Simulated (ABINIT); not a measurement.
SiRu:

```
Ru Si
1.0
     4.70860    0.00000    0.00000
     0.00000    4.70860    0.00000
     0.00000    0.00000    4.70860
Ru Si
4 4
Direct
  0.12941 0.12941 0.12941
  0.37059 0.87059 0.62941
  0.62941 0.37059 0.87059
  0.87059 0.62941 0.37059
  0.83758 0.83758 0.83758
  0.66242 0.16242 0.33758
  0.33758 0.66242 0.16242
  0.16242 0.33758 0.66242
```

The cell comes from a database or a generator and needn't be the stable form of this composition.

Program: ABINIT 10.8.3 (patched build). Alike in all runs: task band structure; no spin polarisation; cell as given; smearing fermi-dirac 0.05 eV.

Q: Order these runs on this cell by their pressure, lowest first.
A. level PBEsol; potentials or basis JTH PAW PBE v2.0; k mesh 6 × 6 × 6; cutoff (eV) 408; fine-grid cutoff 816.342 eV
B. level LDA; potentials or basis JTH PAW LDA v2.0; k mesh 6 × 6 × 6; cutoff (eV) 408; fine-grid cutoff 816.342 eV
C. level r2SCAN; potentials or basis JTH PAW PBE v2.0; k mesh 5 × 5 × 5; cutoff (eV) 490; fine-grid cutoff 979.61 eV

A: B (-6.7 GPa), A (-2.1 GPa), C (0.1 GPa).

Caveats: the PAW data sets were made with another functional, which shifts forces and pressure a little (some runs).

Runs at the PBE level aren't shown here.

Wall times with 8 atoms in the input: LDA band structure, 7.3 min; PBEsol band structure, 10 min; r2SCAN band structure, 37 min. They ran on one thread of Arm Neoverse V2. Launch command: `abinit run.abi > log 2>&1`. Each time covers all that its run computed. The hosts were shared, so the times are rough.
